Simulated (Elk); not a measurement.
# GaAs (F-43m) in Elk: band structure with TB-mBJ

Aim: the band structure of GaAs with TB-mBJ.

All numbers are computed with Elk 11.2.3 (patched build); they aren't measurements. Logs are shortened: lines on timing, memory, paths and dates and some standing lists are left out, and cuts for length are marked.

**Experimental background.**

From “Evidence of valence band perturbations in GaAsN/GaAs(001): A combined variable-angle spectroscopic ellipsometry and modulated photoreflectance investigation”, 2008, arxiv:0805.2212, for a bulk crystal of GaAs at 300 K: band gap 1.412 ± 0.01 eV (direct).

The runs below are set against these values where they give the same quantity.

### 1 Starting point

Symmetry: F-43m, No. 216, cubic system. The conventional cell has a = 5.654 Å, b = 5.654 Å, c = 5.654 Å, α = 90.00°, β = 90.00°, γ = 90.00°. As (site symmetry -43m) is surrounded by 4 Ga at 2.45 Å. Ga (site symmetry -43m) has 4 As at 2.45 Å as nearest neighbours.

### 2 Band structure, TB-mBJ

Contents of elk.in:

```
tasks
  0
  21

xctype
  100 208 12

rgkmax
  8.0

gmaxvr
  14.0

lmaxapw
  9

lmaxo
  8

nrmtscf
  1.5

nempty
  8

epsengy
  1e-05

maxscl
  120

stype
  3

swidth
  0.001837466

mixtype
  1

beta0
  0.15

metagga
  .true.

plot1d
  10 80
  0.0 0.0 0.0
  0.5 0.0 0.5
  0.5 0.25 0.75
  0.375 0.375 0.75
  0.0 0.0 0.0
  0.5 0.5 0.5
  0.625 0.25 0.625
  0.5 0.25 0.75
  0.5 0.5 0.5
  0.375 0.375 0.75

sppath
  './'

avec
  0.00000000000 5.34197229540 5.34197229540
  5.34197229540 0.00000000000 5.34197229540
  5.34197229540 5.34197229540 0.00000000000

atoms
  2
  'As.in'
  1
  0.7500000000 0.7500000000 0.7500000000   0.000 0.000 0.000
  'Ga.in'
  1
  0.0000000000 0.0000000000 0.0000000000   0.000 0.000 0.000

ngridk
  8 8 8
```

Contents of As.in:

```
 'As'                                       : spsymb
 'arsenic'                                  : spname
  -33.0000                                  : spzn
   136573.7220                              : spmass
  0.348155E-06    2.1600    44.7786    500    : rminsp, rmt, rmaxsp, nrmt
  12                                        : nstsp
   1   0   1   2.00000  T                   : nsp, lsp, ksp, occsp, spcore
   2   0   1   2.00000  T
   2   1   1   2.00000  T
   2   1   2   4.00000  T
   3   0   1   2.00000  T
   3   1   1   2.00000  T
   3   1   2   4.00000  T
   3   2   2   4.00000  F
   3   2   3   6.00000  F
   4   0   1   2.00000  F
   4   1   1   1.00000  F
   4   1   2   2.00000  F
   1                                        : apword
    0.1500   0  F                           : apwe0, apwdm, apwve
   0                                        : nlx
   5                                        : nlorb
   0   2                                    : lorbl, lorbord
    0.1500   0  F                           : lorbe0, lorbdm, lorbve
    0.1500   1  F
   1   2                                    : lorbl, lorbord
    0.1500   0  F                           : lorbe0, lorbdm, lorbve
    0.1500   1  F
   2   2                                    : lorbl, lorbord
    0.1500   0  F                           : lorbe0, lorbdm, lorbve
    0.1500   1  F
   2   2                                    : lorbl, lorbord
    0.1500   0  F                           : lorbe0, lorbdm, lorbve
   -1.4917   0  T
   0   2                                    : lorbl, lorbord
    0.1500   0  F                           : lorbe0, lorbdm, lorbve
   -0.5401   0  T
```

Contents of Ga.in:

```
 'Ga'                                       : spsymb
 'gallium'                                  : spname
  -31.0000                                  : spzn
   127097.2539                              : spmass
  0.359211E-06    2.1600    55.5610    500    : rminsp, rmt, rmaxsp, nrmt
  11                                        : nstsp
   1   0   1   2.00000  T                   : nsp, lsp, ksp, occsp, spcore
   2   0   1   2.00000  T
   2   1   1   2.00000  T
   2   1   2   4.00000  T
   3   0   1   2.00000  T
   3   1   1   2.00000  T
   3   1   2   4.00000  T
   3   2   2   4.00000  F
   3   2   3   6.00000  F
   4   0   1   2.00000  F
   4   1   1   1.00000  F
   1                                        : apword
    0.1500   0  F                           : apwe0, apwdm, apwve
   0                                        : nlx
   4                                        : nlorb
   0   2                                    : lorbl, lorbord
    0.1500   0  F                           : lorbe0, lorbdm, lorbve
    0.1500   1  F
   1   2                                    : lorbl, lorbord
    0.1500   0  F                           : lorbe0, lorbdm, lorbve
    0.1500   1  F
   2   2                                    : lorbl, lorbord
    0.1500   0  F                           : lorbe0, lorbdm, lorbve
    0.1500   1  F
   2   2                                    : lorbl, lorbord
    0.1500   0  F                           : lorbe0, lorbdm, lorbve
   -0.7036   0  T
```

Potentials or basis: APW+lo.

On the command line:

```sh
> OMP_NUM_THREADS=4 elk
```

INFO.OUT:

```text
┌─────────────────────────┐
│ Elk code version 11.2.3 │
└─────────────────────────┘

All units are atomic (Hartree, Bohr, etc.)

┌─────────────────────────────────────────────────┐
│ Ground-state run starting from atomic densities │
└─────────────────────────────────────────────────┘

Lattice vectors :
   0.000000000       5.341972295       5.341972295
   5.341972295       0.000000000       5.341972295
   5.341972295       5.341972295       0.000000000

Reciprocal lattice vectors :
 -0.5880960214      0.5880960214      0.5880960214
  0.5880960214     -0.5880960214      0.5880960214
  0.5880960214      0.5880960214     -0.5880960214

Unit cell volume      :    304.8841798
Brillouin zone volume :   0.8135883391

Muffin-tin inner radius fraction :   0.1000000000E-01

Nuclei treated as point charges

Species : 1 (As)
 parameters loaded from : As.in
 name : arsenic
 nuclear charge    :   -33.00000000
 electronic charge :    33.00000000
 atomic mass :    136573.7220
 muffin-tin radius :    2.160000000
 number of radial points in muffin-tin :   1497
 inner part over the whole radius :   0.9985217627E-02
 number on inner part of muffin-tin    :    982
 approximate nuclear radius :   0.7712558785E-04
 number of mesh points to nuclear radius :    352
 atomic positions (lattice), magnetic fields (Cartesian) :
  1 :   0.00000000  0.00000000  0.00000000    0.00000000  0.00000000  0.00000000

Species : 2 (Ga)
 parameters loaded from : Ga.in
 name : gallium
 nuclear charge    :   -31.00000000
 electronic charge :    31.00000000
 atomic mass :    127097.2539
 muffin-tin radius :    2.160000000
 number of radial points in muffin-tin :   1497
 inner part over the whole radius :   0.9985217627E-02
 number on inner part of muffin-tin    :    982
 approximate nuclear radius :   0.7562051033E-04
 number of mesh points to nuclear radius :    350
 atomic positions (lattice), magnetic fields (Cartesian) :
  1 :   0.25000000  0.25000000  0.25000000    0.00000000  0.00000000  0.00000000

Total number of atoms per unit cell :    2
Total muffin-tin volume :    84.42670858
 ratio of muffin-tin to unit cell volume :   0.2769140355

Spin treatment :
 spin-unpolarised

Number of Bravais lattice symmetries :   48
Number of crystal symmetries         :   24
Crystal has no inversion symmetry
Complex Hermitian eigensolver will be used

k-point grid :      8     8     8
k-point offset :    0.000000000       0.000000000       0.000000000
k-point set is reduced with full crystal symmetry group
Total number of k-points :       43

Muffin-tin radius times maximum |G+k| :    8.000000000
 using average radius
Maximum |G+k| for APW functions       :    3.703703704
Maximum (1/2)|G+k|²                   :    6.858710562
Maximum |G| for potential and density :    16.00000000
Constant for pseudocharge density :    9
 order of it for each species :   16  16
 order of it for pair densities of each species (exact exchange by exxq0 0: 18) :   13  13
Radial integration step length :    1

G-vector grid sizes :     40    40    40
Number of G-vectors :    21187

Maximum angular momentum used for
 APW functions            :    9
 outer part of muffin-tin :    8
 inner part of muffin-tin :    2

Total nuclear charge    :   -64.00000000
Total core charge       :    36.00000000
Total valence charge    :    28.00000000
Total excess charge     :    0.000000000
Total electronic charge :    64.00000000

Effective Wigner radius, rₛ :    1.043811560

Number of empty states         :     16
Total number of valence states :     31
Total number of core states    :     36

Third-order local-orbitals added for an l without core states : T
Total number of local-orbitals :     39

Using Libxc version 7.0.0
Exchange-correlation functional :    100   208    12
 mgga_x_tb09; lda_c_pw
 gradient requirement :    6
 meta-GGA
 potential-only functional

Smearing type :    3
 Fermi-Dirac
Smearing width :   0.1837466000E-02
Effective electronic temperature (K) :    580.2258717

Mixing type :    1
 Adaptive linear mixing

Kohn-Sham potential initialised from atomic data

┌──────────────────────────────┐
│ Self-consistent loop started │
└──────────────────────────────┘

┌─────────────────┐
│ Loop number : 1 │
└─────────────────┘

Energies :
 Fermi                       :    -0.44066718356364
 sum of occupied eigenvalues :     -2607.9125947833
 electron kinetic            :      4401.9583686378
 core electron kinetic       :      4014.4232520792
 Coulomb                     :     -8531.5636486544
 Coulomb potential           :     -6550.0523168536
 nuclear-nuclear             :     -516.65038847292
 electron-nuclear            :     -9488.2261379548
 Madelung                    :     -5256.5374902277
 xc potential                :     -459.81864656756
 exchange                    :      0.0000000000000
 correlation                 :      0.0000000000000
 electron entropic           :    -0.31548493743622E-04
 total energy                :     -4129.6053115651

Density of states at Fermi energy :    2.020946084
 (states/Hartree/unit cell)

Estimated indirect band gap :   0.1796688200E-01
 from k-point 1 to k-point 2
Estimated direct band gap   :   0.2082624696E-01
 at k-point 2

Charges :
 core                        :    36.00000000
 valence                     :    28.00000000
 interstitial                :    2.100968079
 muffin-tins (core leakage)
  species : 1 (As)
   atom 1                    :    32.29394140     (  0.1587652132E-03)
  species : 2 (Ga)
   atom 1                    :    29.60509053     (  0.7192341032E-03)
 total in muffin-tins        :    61.89903192
 total calculated charge     :    63.99921682
 total charge                :    64.00000000
 error                       :   0.7831759054E-03

Tran-Blaha '09 constant c :    1.402176945

┌─────────────────┐
│ Loop number : 2 │
└─────────────────┘

Energies :
 Fermi                       :    -0.13672357064794
 sum of occupied eigenvalues :     -2509.2214431582
 electron kinetic            :      4322.5512174395
 core electron kinetic       :      3987.7901347003
 Coulomb                     :     -8425.0273794306
 Coulomb potential           :     -6537.3505504432
 nuclear-nuclear             :     -516.65038847292
 electron-nuclear            :     -9288.7761477294
 Madelung                    :     -5156.3521042090
 xc potential                :     -294.42211015451
 exchange                    :      0.0000000000000
 correlation                 :      0.0000000000000
 electron entropic           :    -0.23467129671422E-04
 total energy                :     -4102.4761854582

Density of states at Fermi energy :    1.771045986
 (states/Hartree/unit cell)

Estimated indirect band gap :   0.3570692154E-01
 from k-point 1 to k-point 2
Estimated direct band gap   :   0.4123252470E-01
 at k-point 8

Charges :
 core                        :    36.00000000
 valence                     :    28.00000000
 interstitial                :    3.060928345
 muffin-tins (core leakage)
  species : 1 (As)
   atom 1                    :    31.47055273     (  0.3698453537E-03)
  species : 2 (Ga)
   atom 1                    :    29.46851893     (  0.1652100244E-02)
 total in muffin-tins        :    60.93907166
 total calculated charge     :    63.99804850
 total charge                :    64.00000000
 error                       :   0.1951501063E-02

Tran-Blaha '09 constant c :    1.293277260

RMS change in Kohn-Sham potential (target) :    243.0506711     (   1000000.000    )
Absolute change in total energy (target)   :    27.12912611     (  0.1000000000E-05)

[... 18 loops left out; their totals and residuals stand in TOTENERGY.OUT and RMSDVS.OUT ...]

┌──────────────────┐
│ Loop number : 21 │
└──────────────────┘

Energies :
 Fermi                       :     0.21947963856019
 sum of occupied eigenvalues :     -2428.6825235418
 electron kinetic            :      4299.4354657474
 core electron kinetic       :      3984.3205919739
 Coulomb                     :     -8344.8115656920
 Coulomb potential           :     -6511.9317876011
 nuclear-nuclear             :     -516.65038847292
 electron-nuclear            :     -9154.5951732681
 Madelung                    :     -5088.8456718915
 xc potential                :     -216.18620168811
 exchange                    :      0.0000000000000
 correlation                 :      0.0000000000000
 electron entropic           :    -0.23330553392573E-10
 total energy                :     -4045.3760999447

Density of states at Fermi energy :   0.3725161965E-06
 (states/Hartree/unit cell)

Estimated indirect band gap :   0.6237760419E-01
 from k-point 1 to k-point 1
Estimated direct band gap   :   0.6237760419E-01
 at k-point 1

Charges :
 core                        :    36.00000000
 valence                     :    28.00000000
 interstitial                :    3.978530341
 muffin-tins (core leakage)
  species : 1 (As)
   atom 1                    :    30.91463842     (  0.5634637333E-03)
  species : 2 (Ga)
   atom 1                    :    29.10683124     (  0.2339300140E-02)
 total in muffin-tins        :    60.02146966
 total calculated charge     :    63.99713923
 total charge                :    64.00000000
 error                       :   0.2860766015E-02

Tran-Blaha '09 constant c :    1.228976495

RMS change in Kohn-Sham potential (target) :   0.9905049589E-02 (   1000000.000    )
Absolute change in total energy (target)   :   0.2476358532E-06 (  0.1000000000E-05)

Convergence targets achieved

┌──────────────────┐
│ Loop number : 22 │
└──────────────────┘

Energies :
 Fermi                       :     0.21947963743877
 sum of occupied eigenvalues :     -2428.6825239443
 electron kinetic            :      4299.4354656396
 core electron kinetic       :      3984.3205919401
 Coulomb                     :     -8344.8115658297
 Coulomb potential           :     -6511.9317876982
 nuclear-nuclear             :     -516.65038847292
 electron-nuclear            :     -9154.5951734498
 Madelung                    :     -5088.8456719806
 xc potential                :     -216.18620188571
 exchange                    :      0.0000000000000
 correlation                 :      0.0000000000000
 electron entropic           :    -0.23330550350954E-10
 total energy                :     -4045.3761001901

Density of states at Fermi energy :   0.3725161432E-06
 (states/Hartree/unit cell)

Estimated indirect band gap :   0.6237760473E-01
 from k-point 1 to k-point 1
Estimated direct band gap   :   0.6237760473E-01
 at k-point 1

Charges :
 core                        :    36.00000000
 valence                     :    28.00000000
 interstitial                :    3.978530336
 muffin-tins (core leakage)
  species : 1 (As)
   atom 1                    :    30.91463842     (  0.5634637314E-03)
  species : 2 (Ga)
   atom 1                    :    29.10683124     (  0.2339300132E-02)
 total in muffin-tins        :    60.02146966
 total calculated charge     :    63.99713923
 total charge                :    64.00000000
 error                       :   0.2860766006E-02

Tran-Blaha '09 constant c :    1.228976496

┌──────────────────────────────┐
│ Self-consistent loop stopped │
└──────────────────────────────┘

Warning : core states of species 1 leak from the muffin-tin :   0.5634637314E-03

Warning : core states of species 2 leak from the muffin-tin :   0.2339300132E-02

Wrote STATE.OUT
```

Run time: 57 s. Hardware: 4 threads of Intel Xeon Platinum 8488C (Sapphire Rapids), shared host; peak memory 0.29 GiB.

Results:

```yaml
Band_gap_on_the_k_mesh: 1.70 eV, direct
Band_gap_along_the_path: 1.70 eV, direct
```

Levels at the corners of the path, in eV from the valence-band top:
```tsv
point	band 12	band 13	band 14	band 15	band 16	band 17
Γ	0.00	0.00	0.00	1.70	4.23	4.23
X	-6.37	-2.53	-2.53	2.09	2.25	11.01
W	-6.16	-3.33	-3.11	5.13	5.21	6.12
K	-6.17	-3.62	-2.12	2.58	5.17	8.61
Γ	0.00	0.00	0.00	1.70	4.23	4.23
L	-6.23	-1.06	-1.06	1.84	5.06	5.06
U	-6.17	-3.62	-2.12	2.58	5.17	8.61
W	-6.16	-3.33	-3.11	5.13	5.21	6.12
L	-6.23	-1.06	-1.06	1.84	5.06	5.06
K	-6.17	-3.62	-2.12	2.58	5.17	8.61
```

Caveat: this is a model potential without an energy functional, so only levels have meaning; some core charge leaks from the spheres.

### 3 Against experiment

Step 2. Against the measured gap of GaAs, 1.412 eV (direct; 300 K; “Evidence of valence band perturbations in GaAsN/GaAs(001): A combined variable-angle spectroscopic ellipsometry and modulated photoreflectance investigation”, 2008, arxiv:0805.2212), the calculated 1.70 eV is off by +0.29 eV. 3 values of this kind are on record (1.412 to 1.51 eV); this one was drawn at random among those near their median, those with a stated uncertainty first. Spin-orbit coupling on As, Ga is left out. The value is that of TB-mBJ, without temperature or zero-point motion.
